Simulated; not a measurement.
# BaZrB2O6: Field gradients at the nuclei

The cell is a structure deposited in the COD.

Space group R3c:H (No. 161); a = 5.1670, c = 33.9130 Å, γ = 120.00°.

| site | Wyckoff | site symmetry | x | y | z |
| --- | --- | --- | --- | --- | --- |
| Ba | 6a | 3. | 0.0000 | 0.0000 | 0.0000 |
| Zr | 6a | 3. | 0.0000 | 0.0000 | 0.7499 |
| B5 | 6a | 3. | 0.0000 | 0.0000 | 0.8810 |
| B7 | 6a | 3. | 0.0000 | 0.0000 | 0.6193 |
| O9 | 18b | 1 | 0.9046 | 0.7018 | 0.6202 |
| O15 | 18b | 1 | 0.5384 | 0.5705 | 0.5470 |

One atom of each set is listed; the run and its k-mesh use a cell of 20 atoms with edges of 11.69, 11.69, 11.69 Å.

Computed with an electronic-structure code: DFT, PBE, plane waves and PAW, scalar-relativistic, 420 eV cutoff, Γ-centred 5×5×5 k-points, Fermi–Dirac smearing 0.02 eV.

Conventions: |V_zz| ≥ |V_yy| ≥ |V_xx|, η = (V_xx − V_yy)/V_zz, C_Q = eQV_zz/h. ν_Q = 3|C_Q|/[2I(2I − 1)].

¹³⁷Ba: I = 3/2, Q = 236.0 mb; 91Zr: I = 5/2, Q = -176.0 mb; ¹¹B: I = 3/2, Q = 40.59 mb; 17O: I = 5/2, Q = -25.58 mb. Q values from Pyykkö, Mol. Phys. 116, 1328 (2018).

```csv
site,atoms,first shell,C_Q (MHz),η,ν_Q (MHz)
Ba,2,12 O at 2.80–3.28 Å,11.4,0.00,5.71
Zr,2,6 O at 2.06–2.09 Å,3.06,0.00,0.459
B5,2,3 O at 1.38 Å,2.51,0.00,1.26
B7,2,3 O at 1.36 Å,2.55,0.00,1.27
O9,6,"1 B at 1.36 Å, 1 Zr at 2.09 Å, angle 137°; also 2 Ba at 2.80–3.27 Å",3.16,0.90,0.474
O15,6,"1 B at 1.38 Å, 1 Zr at 2.06 Å, angle 137°; also 2 Ba at 2.80–3.28 Å",3.22,0.99,0.482
```

An axis of threefold or higher order runs through Ba, Zr, B5 and B7, so V_zz lies along it and η is zero.

At this cell the principal stresses reach 5 GPa in size with PBE, which can matter for small gradients. The largest force is 0.6 eV/Å, so the atoms aren't at the calculated equilibrium and relaxing them would move these values. Without spin–orbit coupling (the program notes it for Ba and Zr) the gradients can shift by some per cent, and by up to a factor of two, as the program warns. Where η is near 1 the sign of V_zz means little.

Hardware: 1 thread of Arm Neoverse V1 (aarch64; 8 cores open to the job, memory cap 3.0 GiB, no GPU), a shared host with a load of 0.5 a core. Wall time 71 s, CPU time 71 s, peak memory 0.69 GiB.
